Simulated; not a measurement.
Input and command of a calculation (plane waves; scalar-relativistic PAW potentials unless the input names others):

```yaml
crystal:
  lattice:
    - [0.0, 3.2500451317, 3.2500451317]
    - [3.2500451317, 0.0, 3.2500451317]
    - [3.2500451317, 3.2500451317, 0.0]
  atoms:
    - { symbol: Sn, position: [0.0, 0.0, 0.0] }
    - { symbol: Sn, position: [0.25, 0.25, 0.25] }
basis:
  ecutwfc: 500
kpoints:
  mp_grid: { grid: [12, 12, 12] }
hamiltonian:
  xc: r2scan
scf:
  occupations: { method: gaussian, width: 0.1 }
  convergence: { dr2_threshold: 1.0e-16 }
  max_iter: 50
output:
  forces: true
  eigenvalues: true
  stress: true
```

```bash
dft run input.yaml --threads 1 --pin off --max-ram 2560MiB --backend cpu --events-out ev --progress --plain --runs-dir out
```

Abridged log:
```
Pseudopotentials: kind: paw
Pseudopotential: Sn, paw, valence charge 14, recommended cutoff 500 eV (meta_gga)
Functional definition: r2SCAN
Crystal: 2 atoms, lattice volume = 68.659 Å³
Basis set: ecut = 500 eV, 1807 PW (Γ), exchange–correlation on 144×144×144 points (64 copies of the dense FFT grid, shifted against one another)
Bands: 18, of which v1, the nominal top of the filled ones, is band 14 counted from 1 (13 counted from 0)
Symmetry: 48 space group operations
Space group: Fd-3m (ITA 227), of the structure as read, at distance tolerance 4.1e-5 Å
k-points: 72 of 1728
Initial density: superposition of atomic densities (neutral atoms: chi_scale 0, normalization atom), corrected by the library's trained network
Initial wavefunctions: pseudopotential atomic-orbital guess
Functional: x = r2scan, c = r2scan; τ floored in thin density (d = 2e-4 eV/Å³)
SCF iter   1: F=—  HF=-12077.262598 eV  |F-HF|=—  |Δ(HF+E_count)|=         —  Δρ=4.88e-3  dr2=6.82e-3  dr2_τ=5.10e-3  ethr=1.77e-3  ⟨swp⟩=5.8  Hψ=6867  notcnv=0
SCF iter   2: F=—  HF=-12077.271384 eV  |F-HF|=—  |Δ(HF+E_count)|=   8.79e-3  Δρ=2.32e-3  dr2=1.69e-3  dr2_τ=2.73e-5  ethr=2.44e-5  ⟨swp⟩=2.1  Hψ=3093  notcnv=0
SCF iter   3: F=—  HF=-12077.271494 eV  |F-HF|=—  |Δ(HF+E_count)|=   1.10e-4  Δρ=7.69e-4  dr2=2.19e-4  dr2_τ=4.25e-6  ethr=6.03e-6  ⟨swp⟩=2.0  Hψ=1552  notcnv=0
SCF iter   4: F=—  HF=-12077.271401 eV  |F-HF|=—  |Δ(HF+E_count)|=   9.28e-5  Δρ=1.11e-4  dr2=6.38e-6  dr2_τ=6.62e-8  ethr=7.81e-7  ⟨swp⟩=2.0  Hψ=2168  notcnv=0
SCF iter   5: F=—  HF=-12077.271405 eV  |F-HF|=—  |Δ(HF+E_count)|=   3.29e-6  Δρ=2.39e-5  dr2=2.20e-7  dr2_τ=1.16e-8  ethr=2.28e-8  ⟨swp⟩=2.0  Hψ=2305  notcnv=0
SCF iter   6: F=—  HF=-12077.271404 eV  |F-HF|=—  |Δ(HF+E_count)|=   6.82e-7  Δρ=8.80e-6  dr2=3.32e-8  dr2_τ=4.97e-10  ethr=7.84e-10  ⟨swp⟩=3.0  Hψ=2311  notcnv=0
SCF iter   7: F=—  HF=-12077.271404 eV  |F-HF|=—  |Δ(HF+E_count)|=   1.22e-8  Δρ=2.00e-6  dr2=1.91e-9  dr2_τ=1.47e-11  ethr=1.18e-10  ⟨swp⟩=2.0  Hψ=2295  notcnv=0
SCF iter   8: F=—  HF=-12077.271404 eV  |F-HF|=—  |Δ(HF+E_count)|=  5.49e-10  Δρ=3.32e-7  dr2=5.48e-11  dr2_τ=4.34e-13  ethr=6.80e-12  ⟨swp⟩=2.0  Hψ=2294  notcnv=0
SCF iter   9: F=—  HF=-12077.271404 eV  |F-HF|=—  |Δ(HF+E_count)|=  7.28e-12  Δρ=1.76e-8  dr2=1.47e-13  dr2_τ=1.01e-15  ethr=1.96e-13 (applied; sched 1.00e-12)  ⟨swp⟩=2.0  Hψ=2305  notcnv=0
SCF iter  10: F=—  HF=-12077.271404 eV  |F-HF|=—  |Δ(HF+E_count)|=  3.64e-12  Δρ=3.88e-10  dr2=1.03e-16  dr2_τ=5.60e-18  ethr=5.26e-16 (applied; sched 1.00e-12)  ⟨swp⟩=2.0  Hψ=2301  notcnv=0
SCF iter  11: F=-12077.271404 eV  HF=-12077.271404 eV  |F-HF|=1.27e-11  |Δ(HF+E_count)|=  7.28e-12  Δρ=7.14e-11  dr2=4.74e-18  dr2_τ=1.14e-19  ethr=1.00e-12  ⟨swp⟩=3.0  Hψ=2834  notcnv=0
SCF 1 converged in 11 iterations: F = -12077.271404 eV  dr2 = 4.74e-18
SCF converged after 11 iterations
Free energy (F): -12077.271404 eV
Harris-Foulkes:  -12077.271404 eV  (|F-HF|=1.27e-11)
Internal energy: -12077.271192 eV  (E = F + TS)
E sigma→0 (E₀):  -12077.271298 eV
Entropy (-TS):   -0.000212 eV (-0.106 meV/atom)
Fermi energy:    7.724686 eV
--- Forces (eV/Å), atoms counted from 1 ---
  atom   1  Sn     0.00000000     0.00000000     0.00000000
  atom   2  Sn     0.00000000     0.00000000     0.00000000
--- Stress (GPa, compression-positive) ---
        1.407068       0.000000       0.000000
        0.000000       1.407068       0.000000
        0.000000       0.000000       1.407068
  P = ⅓ Tr σ = 1.4071 GPa (14.071 kbar)
```

One setting here is needlessly strict: a threshold far tighter than needed (scf.convergence.dr2_threshold: not typed → 1e-16). It leaves the result as it was and can only cost iterations: the run converged in 11 SCF iterations (reference: 6) with an energy at zero smearing within 0.01 meV/atom of the reference's, pressure 1.41 GPa, largest force 0.000 eV/Å, no gap on the mesh. A reference run from the same start on usual settings converged with pressure 1.41 GPa, largest force 0.000 eV/Å, no gap on the mesh.

The run took 6.4 s on 1 thread of Intel(R) Xeon(R) 6975P-C (Granite Rapids), on a shared host, peak memory 0.64 GiB.